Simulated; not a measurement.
# HfO2 (P4_2/nmc): settings compared

The runs below take HfO2 through band structure, with r2SCAN, HSE06, PBE0.

All numbers are computed with an electronic-structure code; they aren't measurements. Logs are shortened: lines on timing, memory, paths and dates and some standing lists are left out, and cuts for length are marked.

## Step 1: Starting point

Symmetry: P4_2/nmc, No. 137, tetragonal system. Conventional cell: a = 3.558 Å, b = 3.558 Å, c = 5.172 Å, α = 90.00°, β = 90.00°, γ = 90.00°. Hf (site symmetry -4m2) is surrounded by 4 O at 2.05 Å. Around O (site symmetry 2mm) lie 2 Hf at 2.05 Å.

Measurements of this composition are mostly on another form, of space group No. 14.

## Step 2: Band structure, r2SCAN, spin-orbit coupling, no magnetisation

The input, input.yaml:

```yaml
crystal:
  lattice:
    - [3.55801933, 0.0, 0.0]
    - [0.0, 3.55801933, 0.0]
    - [0.0, 0.0, 5.17186121]
  atoms:
    - { symbol: Hf, position: [0.0, 0.0, 0.0] }
    - { symbol: Hf, position: [0.5, 0.5, 0.5] }
    - { symbol: O, position: [0.0, 0.5, 0.19720788] }
    - { symbol: O, position: [0.5, 0.0, 0.30279212] }
    - { symbol: O, position: [0.5, 0.0, 0.80279212] }
    - { symbol: O, position: [0.0, 0.5, 0.69720788] }
hamiltonian:
  xc: r2scan
  pseudopotentials: { kind: paw_fr }
magnetization:
  noncollinear: true
  spin_orbit: true
kpoints:
  mp_grid: { grid: [6, 6, 4] }
  band_path:
    path:
      - [[0.0, 0.0, 0.0], [0.0, 0.5, 0.0], [0.5, 0.5, 0.0], [0.0, 0.0, 0.0], [0.0, 0.0, 0.5], [0.0, 0.5, 0.5], [0.5, 0.5, 0.5], [0.0, 0.0, 0.5]]
      - [[0.0, 0.5, 0.0], [0.0, 0.5, 0.5]]
      - [[0.5, 0.5, 0.0], [0.5, 0.5, 0.5]]
    npoints: 14
scf:
  occupations: { method: fermi_dirac, width: 0.05 }
  n_extra_bands: 15
output:
  forces: true
  stress: true
  eigenvalues: true
  fatbands: true
```

Potentials or basis: built-in PAW.

Launch:

```bash
$ dft run input.yaml --threads 2 --pin off --max-ram 5632MiB --backend cpu --events-out ev --progress --plain --runs-dir out
```

The log of the run:

```text
Warning: RAYON_NUM_THREADS=2 ignored (pool sized by the plan → 2); use --threads N
scf.n_extra_bands = 15 over 76 filled bands (N_el = 76.0): the run solves 91 bands
Engine: dft, x86_64-unknown-linux-gnu
Pseudopotentials: kind: paw_fr
Pseudopotential: Hf, paw_fr, valence charge 26, recommended cutoff 500 eV (meta_gga), Hf.paw#standard-fr
Pseudopotential: O, paw_fr, valence charge 6, recommended cutoff 500 eV (meta_gga), O.paw#standard-fr
Functional definition: r2SCAN
  parameter k0 = 0.174
  parameter k1 = 0.065
  parameter a1 = 4.9479
  exchange = r2scan_x(k0 = k0, k1 = k1, a1 = a1)
  correlation = r2scan_c
non-collinear run that drives no moment, with spin-orbit: no starting moment large enough to seed its density (crystal.atoms[].spin), no starting occupations that ask for one, no magnetisation constraint and no magnetic field, so the semilocal B_xc is pinned to zero
Crystal: 6 atoms, lattice volume = 65.473 Å³
Basis set: ecut = 500 eV, 1699 PW (Γ), exchange–correlation on 108×108×160 points (64 copies of the dense FFT grid, shifted against one another)
Bands: 91, of which v1, the nominal top of the filled ones, is band 76 counted from 1 (75 counted from 0)
Symmetry: 16 space group operations + 16 with time reversal
Magnetic group: BNS 137.508 (UNI 1168), of the structure as read, at distance tolerance 4.0e-5 Å
k-points: 30 of 144
Projection manifold: j_resolved (fully-relativistic pseudo-atomic orbitals)
Non-local potential: Hf, projectors of the file, l = 0: 3, l = 1: 4, l = 2: 4, l = 3: 6
Non-local potential: O, projectors of the file, l = 0: 2, l = 1: 4, l = 2: 2
PAW form: soft (Blöchl's): semilocal exchange-correlation on the pseudo side does not see the compensation charge
PAW frozen core: Hf, regenerated for the run's functional (the file was generated under x = pbe(κ = 0.804, μ = 0.2195149727645171), c = pbe(β = 0.06672455060314922))
PAW frozen core: O, regenerated for the run's functional (the file was generated under x = pbe(κ = 0.804, μ = 0.2195149727645171), c = pbe(β = 0.06672455060314922))
PAW one-centre angular grid: Hf, 974 points (default); XC on 224 Gauss nodes
PAW one-centre angular grid: O, 302 points (default); XC on 160 Gauss nodes
Initial density: superposition of atomic densities (chi_scale 0.1, normalization cell, long waves kept (reshape's long-wave potential 0.00 eV rms))
Initial wavefunctions: pseudopotential atomic-orbital guess
Functional: x = r2scan, c = r2scan; τ floored in thin density (d = 2e-4 eV/Å³)
SCF iter   1: F=—  HF=-33701.711314 eV  |F-HF|=—  |Δ(HF+E_count)|=         —  Δρ=8.41e-2  dr2=3.55e0  dr2_τ=9.38e-2  dr2_m=0.00e0 (ungated)  ethr=3.10e-3  |M|=0.00e0 ∫|m|=0.00e0 μB  |m|>n=0.0e0 m-floor=0.0e0 τ_xc=0.0e0  β_m=0.30  ⟨swp⟩=5.9  Hψ=11105  notcnv=0  defer=4
preconditioner: auto → Resta (q_TF=auto, 2.797 Å⁻¹)  ε∞=4.8  [insulator: Δε(μ)=4.296 eV  Ē_g=19.940 eV  σ=0.050 eV  W_gap=1.00  n_scr=28 (ndim 8)  ℏωp=38.9 eV  f_vac=0.000  D(μ)=0.00/eV (n_scr^D=0)  ε∞_Penn≈4.8]
spin=Noncollinear: Resta preconditioning applied to the charge; magnetization (m_x, m_y, m_z) channels mix plain (no charge-response kernel on spin).
SCF iter   2: F=—  HF=-33701.410163 eV  |F-HF|=—  |Δ(HF+E_count)|=   3.01e-1  Δρ=5.84e-2  dr2=1.73e0  dr2_τ=3.06e-2  dr2_m=0.00e0 (ungated)  ethr=3.10e-3  |M|=0.00e0 ∫|m|=0.00e0 μB  |m|>n=0.0e0 m-floor=0.0e0 τ_xc=0.0e0  β_m=0.52  ⟨swp⟩=2.7  Hψ=5352  notcnv=0  defer=214
SCF iter   3: F=—  HF=-33701.368753 eV  |F-HF|=—  |Δ(HF+E_count)|=   4.14e-2  Δρ=2.35e-2  dr2=3.07e-1  dr2_τ=8.70e-3  dr2_m=0.00e0 (ungated)  ethr=2.28e-3  |M|=0.00e0 ∫|m|=0.00e0 μB  |m|>n=0.0e0 m-floor=0.0e0 τ_xc=0.0e0  β_m=0.55  ⟨swp⟩=2.8  Hψ=4647  notcnv=0  defer=214
SCF iter   4: F=—  HF=-33701.347051 eV  |F-HF|=—  |Δ(HF+E_count)|=   2.17e-2  Δρ=6.57e-3  dr2=2.16e-2  dr2_τ=3.37e-4  dr2_m=0.00e0 (ungated)  ethr=4.04e-4  |M|=0.00e0 ∫|m|=0.00e0 μB  |m|>n=0.0e0 m-floor=0.0e0 τ_xc=0.0e0  β_m=0.77  ⟨swp⟩=2.9  Hψ=5186  notcnv=0  defer=214
SCF iter   5: F=—  HF=-33701.355028 eV  |F-HF|=—  |Δ(HF+E_count)|=   7.98e-3  Δρ=1.72e-3  dr2=2.03e-3  dr2_τ=7.57e-5  dr2_m=0.00e0 (ungated)  ethr=2.84e-5  |M|=0.00e0 ∫|m|=0.00e0 μB  |m|>n=0.0e0 m-floor=0.0e0 τ_xc=0.0e0  β_m=0.86  ⟨swp⟩=2.0  Hψ=5004  notcnv=0  defer=214
SCF iter   6: F=—  HF=-33701.355165 eV  |F-HF|=—  |Δ(HF+E_count)|=   1.37e-4  Δρ=8.82e-4  dr2=3.38e-4  dr2_τ=1.64e-5  dr2_m=0.00e0 (ungated)  ethr=2.67e-6  |M|=0.00e0 ∫|m|=0.00e0 μB  |m|>n=0.0e0 m-floor=0.0e0 τ_xc=0.0e0  β_m=0.74  ⟨swp⟩=2.0  Hψ=4316  notcnv=0  defer=214
SCF iter   7: F=—  HF=-33701.354999 eV  |F-HF|=—  |Δ(HF+E_count)|=   1.66e-4  Δρ=3.09e-4  dr2=4.31e-5  dr2_τ=1.07e-6  dr2_m=0.00e0 (ungated)  ethr=4.45e-7  |M|=0.00e0 ∫|m|=0.00e0 μB  |m|>n=0.0e0 m-floor=0.0e0 τ_xc=0.0e0  β_m=0.87  ⟨swp⟩=2.0  Hψ=4821  notcnv=0  defer=214
SCF iter   8: F=—  HF=-33701.355012 eV  |F-HF|=—  |Δ(HF+E_count)|=   1.36e-5  Δρ=4.47e-5  dr2=1.11e-6  dr2_τ=3.55e-8  dr2_m=0.00e0 (ungated)  ethr=5.68e-8  |M|=0.00e0 ∫|m|=0.00e0 μB  |m|>n=0.0e0 m-floor=0.0e0 τ_xc=0.0e0  β_m=0.93  ⟨swp⟩=2.0  Hψ=4977  notcnv=0  defer=214
SCF iter   9: F=-33701.355013 eV  HF=-33701.355013 eV  |F-HF|=3.41e-9  |Δ(HF+E_count)|=   9.54e-7  Δρ=9.52e-6  dr2=2.94e-8  dr2_τ=9.15e-10  dr2_m=0.00e0 (ungated)  ethr=1.32e-10  |M|=0.00e0 ∫|m|=0.00e0 μB  |m|>n=0.0e0 m-floor=0.0e0 τ_xc=0.0e0  ⟨swp⟩=9.8  Hψ=13704  notcnv=0
SCF 1 converged in 9 iterations: F = -33701.355013 eV  dr2 = 2.94e-8
NSCF: frozen V_eff on 129 k-points
SCF converged after 9 iterations
Magnetization: |M| = 0.0000 μB,  M = (+0.0000, +0.0000, +0.0000) μB
Absolute magnetization: 0.0000 μB (∫|m|)
  site 0: m = (+0.0000, +0.0000, +0.0000) μB, |m| = 0.0000 μB  (R = 0.85 Å)
  site 1: m = (+0.0000, +0.0000, +0.0000) μB, |m| = 0.0000 μB  (R = 0.85 Å)
  site 2: m = (+0.0000, +0.0000, +0.0000) μB, |m| = 0.0000 μB  (R = 0.85 Å)
  site 3: m = (+0.0000, +0.0000, +0.0000) μB, |m| = 0.0000 μB  (R = 0.85 Å)
  site 4: m = (+0.0000, +0.0000, +0.0000) μB, |m| = 0.0000 μB  (R = 0.85 Å)
  site 5: m = (+0.0000, +0.0000, +0.0000) μB, |m| = 0.0000 μB  (R = 0.85 Å)
Free energy (F): -33701.355013 eV
Harris-Foulkes:  -33701.355013 eV  (|F-HF|=3.41e-9)
Internal energy: -33701.355013 eV  (E = F + TS)
E sigma→0 (E₀):  -33701.355013 eV
Fermi energy:    17.529364 eV
--- Per-component energies (eV) ---
  E_band       = 43.389225
  E_kinetic    = 1553.779803
  E_local      = -11585.992437  (includes V_loc(G=0)·N_el)
  E_nonlocal   = -2307.326025
  E_hartree    = 5319.808075
  E_xc         = -862.545262
  E_vxc        = -1011.993683  (∫ρ·V_xc dr)
  E_paw        = -14491.820395  (= ΣΔE_a)
  E_vpaw       = 2699.981220  (= ΣTr[D̂ρ^β])
  E_aug_tail   = 0.004114  (compensation charges beyond the density's cutoff)
  E_vtau       = 55.320021  (kinetic-family band-sum trace: ∫τ·v_τ [+ j·A + Jᵃ·Aᵃ] dr)
  E_ewald      = -11327.768996
  E_core_change = 0.506110  (= ΣΔE_core)
  E_smearing   = -0.000000  (= −TS)
  E_closure    = 0.000000  (closes the sum)
  Σ components = -33701.355013   (vs F -33701.355013, Δ=0.00e0)
--- Forces (eV/Å), atoms counted from 1 ---
  atom   1  Hf     0.00000000     0.00000000    -0.00000000
  atom   2  Hf     0.00000000     0.00000000    -0.00000000
  atom   3  O      0.00000000     0.00000000     0.04852441
  atom   4  O      0.00000000     0.00000000    -0.04852441
  atom   5  O      0.00000000     0.00000000    -0.04852441
  atom   6  O      0.00000000     0.00000000     0.04852441
  max |Σ_I F_I| component: 1.39e-17 eV/Å
--- Stress (GPa, compression-positive) ---
        3.993647       0.000000       0.000000
        0.000000       3.993647       0.000000
        0.000000       0.000000       3.471251
  P = ⅓ Tr σ = 3.8195 GPa (38.195 kbar)
--- Band table (eV; the first three rows and the last of 30) ---
  k-point 0: bands = ["-46.7663", "-46.7663", "-46.7482", "-46.7482", "-20.4838", "-20.4838", "-20.3710", "-20.3710", "-13.1333", "-13.1333", "-12.7552", "-12.7552", "-12.6500", "-12.6500", "-12.6080", "-12.6080", "-4.2642", "-4.2642", "-2.6707", "-2.6707", "-2.2740", "-2.2740", "-1.8399", "-1.8399", "3.9339", "3.9339", "3.9403", "3.9403", "3.9413", "3.9413", "3.9497", "3.9497", "3.9551", "3.9551", "4.0399", "4.0399", "5.6521", "5.6521", "5.6728", "5.6728", "5.6878", "5.6878", "5.6942", "5.6942", "5.6975", "5.6975", "5.7029", "5.7029", "5.7047", "5.7047", "5.8101", "5.8101", "9.4298", "9.4298", "9.9508", "9.9508", "10.1681", "10.1681", "10.1753", "10.1753", "11.9338", "11.9338", "12.2866", "12.2866", "13.4361", "13.4361", "13.5158", "13.5158", "14.1629", "14.1629", "14.6692", "14.6692", "14.7480", "14.7480", "14.7491", "14.7491", "20.1325", "20.1325", "20.1591", "20.1591", "21.3923", "21.3923", "21.5589", "21.5589", "22.0536", "22.0536", "23.1191", "23.1191", "24.4841", "24.4841", "24.6695"]
[... 3 lines left out ...]
```

It took 66 s on 2 threads of AMD EPYC 9R45 (Zen 5), shared host; peak memory 1.3 GiB.

What came out:

```
Free energy             : -33701.3550 eV
Pressure                : 3.8 GPa
Largest force           : 0.049 eV/Å
Band gap on the k mesh  : 5.32 eV, indirect (least direct gap 5.38 eV)
Band gap along the path : 5.32 eV, indirect (least direct gap 5.38 eV)
```

Forces on the atoms (eV/Å):
```
Hf   0.000  0.000  0.000
Hf   0.000  0.000  0.000
O    0.000  0.000  0.049
O    0.000  0.000 -0.049
O    0.000  0.000 -0.049
O    0.000  0.000  0.049
```

Stress tensor (GPa, compression positive):
```
3.99 0.00 0.00
0.00 3.99 0.00
0.00 0.00 3.47
```

Levels at the corners of the path, in eV from the valence-band top:
```
point  band 74  band 75  band 76  band 77  band 78  band 79
    Γ    -0.07    -0.07    -0.07     5.32     5.32     5.34
    X    -0.15    -0.15    -0.15     5.68     5.68     5.68
    M    -0.47    -0.47    -0.47     6.33     6.33     6.33
    Γ    -0.07    -0.07    -0.07     5.32     5.32     5.34
    Z     0.00     0.00     0.00     5.99     5.99     5.99
    R    -0.94    -0.94    -0.94     5.79     5.79     5.79
    A     0.00     0.00     0.00     6.50     6.50     6.50
    Z     0.00     0.00     0.00     5.99     5.99     5.99
    X    -0.15    -0.15    -0.15     5.68     5.68     5.68
    R    -0.94    -0.94    -0.94     5.79     5.79     5.79
    M    -0.47    -0.47    -0.47     6.33     6.33     6.33
    A     0.00     0.00     0.00     6.50     6.50     6.50
```

Caveat: the PAW data sets come from PBE, with cores solved anew for the run's functional, which leaves a small shift of forces and pressure. r2SCAN opens gaps a little over a GGA but as a rule still falls short of measured ones.

## Step 3: Band structure, HSE06

The input, input:

```
crystal:
  lattice:
    - [3.55801933, 0.0, 0.0]
    - [0.0, 3.55801933, 0.0]
    - [0.0, 0.0, 5.17186121]
  atoms:
    - { symbol: Hf, position: [0.0, 0.0, 0.0] }
    - { symbol: Hf, position: [0.5, 0.5, 0.5] }
    - { symbol: O, position: [0.0, 0.5, 0.19720788] }
    - { symbol: O, position: [0.5, 0.0, 0.30279212] }
    - { symbol: O, position: [0.5, 0.0, 0.80279212] }
    - { symbol: O, position: [0.0, 0.5, 0.69720788] }
hamiltonian:
  xc: hse06
  pseudopotentials: { kind: paw }
kpoints:
  mp_grid: { grid: [6, 6, 4] }
  band_path:
    path:
      - [[0.0, 0.0, 0.0], [0.0, 0.5, 0.0], [0.5, 0.5, 0.0], [0.0, 0.0, 0.0], [0.0, 0.0, 0.5], [0.0, 0.5, 0.5], [0.5, 0.5, 0.5], [0.0, 0.0, 0.5]]
      - [[0.0, 0.5, 0.0], [0.0, 0.5, 0.5]]
      - [[0.5, 0.5, 0.0], [0.5, 0.5, 0.5]]
    npoints: 4
scf:
  occupations: { method: fermi_dirac, width: 0.05 }
  n_extra_bands: 15
output:
  forces: true
  stress: true
  eigenvalues: true
  fatbands: false
  write_density: true
  write_potential: true
  elf: true
  volumetric_format: npy
```

Potentials or basis: built-in PAW.

It took 2 min on 1 × NVIDIA H100 80GB HBM3 with 2 threads of AMD EPYC 7R13 (Zen 3), shared host; peak memory 3.2 GiB.

Results (log left out):

```
Free energy             : -33723.4001 eV
Pressure                : 4.0 GPa
Largest force           : 0.110 eV/Å
Band gap on the k mesh  : 6.42 eV, indirect (least direct gap 6.50 eV)
Band gap along the path : 6.42 eV, indirect (least direct gap 6.50 eV)
```

Forces in eV/Å, atoms in the order of the input:
```
Hf   0.000  0.000  0.000
Hf   0.000  0.000  0.000
O    0.000  0.000  0.110
O    0.000  0.000 -0.110
O    0.000  0.000 -0.110
O    0.000  0.000  0.110
```

Stress tensor (GPa, compression positive):
```
4.30 0.00 0.00
0.00 4.30 0.00
0.00 0.00 3.32
```

Levels at the corners of the path, in eV from the valence-band top:
```csv
point,band 36,band 37,band 38,band 39,band 40,band 41
Γ,-0.17,-0.08,-0.08,6.42,6.47,7.73
X,-1.54,-0.18,-0.18,6.86,6.86,7.98
M,-0.85,-0.52,-0.52,7.51,7.51,8.04
Γ,-0.17,-0.08,-0.08,6.42,6.47,7.73
Z,-0.72,0.00,0.00,7.20,7.20,7.49
R,-1.52,-1.05,-1.05,7.03,7.03,7.43
A,-1.53,-0.02,-0.02,7.83,7.83,8.11
Z,-0.72,0.00,0.00,7.20,7.20,7.49
X,-1.54,-0.18,-0.18,6.86,6.86,7.98
R,-1.52,-1.05,-1.05,7.03,7.03,7.43
M,-0.85,-0.52,-0.52,7.51,7.51,8.04
A,-1.53,-0.02,-0.02,7.83,7.83,8.11
```

Caveat: the pressure holds a Pulay correction of +0.6 GPa for the finite cutoff; spin-orbit coupling is left out, which moves the levels of the heavy elements; the PAW data sets come from PBE, with cores solved anew for the run's functional, which leaves a small shift of forces and pressure; the thresholds are loose for stress.

## Step 4: Band structure, PBE0

Edit input of step 3 so:

```diff
@@ -13,3 +13,3 @@
 hamiltonian:
-  xc: hse06
+  xc: pbe0
   pseudopotentials: { kind: paw }
```

It took 2.3 min on 1 × NVIDIA H100 80GB HBM3 with 2 threads of AMD EPYC 7R13 (Zen 3), shared host; peak memory 2.9 GiB.

It converged, with:

- Free energy: -33719.1579 eV
- Pressure: 4.1 GPa
- Largest force: 0.114 eV/Å
- Band gap on the k mesh: 7.18 eV, indirect (least direct gap 7.25 eV)
- Band gap along the path: 7.18 eV, indirect (least direct gap 7.25 eV)

Forces in eV/Å, atoms in the order of the input:
```
Hf   0.000  0.000  0.000
Hf   0.000  0.000  0.000
O    0.000  0.000  0.114
O    0.000  0.000 -0.114
O    0.000  0.000 -0.114
O    0.000  0.000  0.114
```

Stress tensor (GPa, compression positive):
```
4.43 0.00 0.00
0.00 4.43 0.00
0.00 0.00 3.41
```

Levels at the corners of the path, in eV from the valence-band top:
| point | band 34 | band 35 | band 36 | band 37 | band 38 | band 39 | band 40 | band 41 | band 42 | band 43 |
| --- | --- | --- | --- | --- | --- | --- | --- | --- | --- | --- |
| Γ | -1.43 | -0.70 | -0.17 | -0.08 | -0.08 | 7.18 | 7.23 | 8.49 | 8.87 | 8.96 |
| X | -2.33 | -1.55 | -1.55 | -0.19 | -0.19 | 7.62 | 7.62 | 8.76 | 8.76 | 10.06 |
| M | -1.15 | -0.86 | -0.86 | -0.52 | -0.52 | 8.28 | 8.28 | 8.81 | 8.81 | 9.91 |
| Γ | -1.43 | -0.70 | -0.17 | -0.08 | -0.08 | 7.18 | 7.23 | 8.49 | 8.87 | 8.96 |
| Z | -2.96 | -0.73 | -0.73 | 0.00 | 0.00 | 7.97 | 7.97 | 8.26 | 8.26 | 11.16 |
| R | -2.08 | -1.52 | -1.52 | -1.06 | -1.06 | 7.80 | 7.80 | 8.20 | 8.20 | 10.17 |
| A | -2.09 | -1.55 | -1.55 | -0.02 | -0.02 | 8.61 | 8.61 | 8.88 | 8.88 | 10.03 |
| Z | -2.96 | -0.73 | -0.73 | 0.00 | 0.00 | 7.97 | 7.97 | 8.26 | 8.26 | 11.16 |
| X | -2.33 | -1.55 | -1.55 | -0.19 | -0.19 | 7.62 | 7.62 | 8.76 | 8.76 | 10.06 |
| R | -2.08 | -1.52 | -1.52 | -1.06 | -1.06 | 7.80 | 7.80 | 8.20 | 8.20 | 10.17 |
| M | -1.15 | -0.86 | -0.86 | -0.52 | -0.52 | 8.28 | 8.28 | 8.81 | 8.81 | 9.91 |
| A | -2.09 | -1.55 | -1.55 | -0.02 | -0.02 | 8.61 | 8.61 | 8.88 | 8.88 | 10.03 |

Caveat: the pressure holds a Pulay correction of +0.6 GPa for the finite cutoff; spin-orbit coupling is left out, which moves the levels of the heavy elements; the PAW data sets come from PBE, with cores solved anew for the run's functional, which leaves a small shift of forces and pressure; the thresholds are loose for stress.

## Step 5: Overview

| level | spin | cutoff (eV) | points for each segment of the path | gap on the mesh (eV) | pressure (GPa) | largest force (eV/Å) |
| --- | --- | --- | --- | --- | --- | --- |
| r2SCAN | SOC, no magnetisation | 500 | 14 | 5.32 | 3.8 | 0.05 |
| HSE06 | off | 420 | 4 | 6.42 | 4.0 | 0.11 |
| PBE0 | off | 420 | 4 | 7.18 | 4.1 | 0.11 |

Alike in all rows: task band structure; potentials or basis built-in PAW; cell as given; k mesh 6 × 6 × 4; smearing fermi-dirac 0.05 eV.

Caveats: the PAW data sets come from PBE, with cores solved anew for the run's functional, which leaves a small shift of forces and pressure; spin-orbit coupling is left out, which moves the levels of the heavy elements (some runs); the thresholds are loose for stress (some runs).

Total energies depend on the potentials used, so only differences within one code and one set of settings carry meaning.
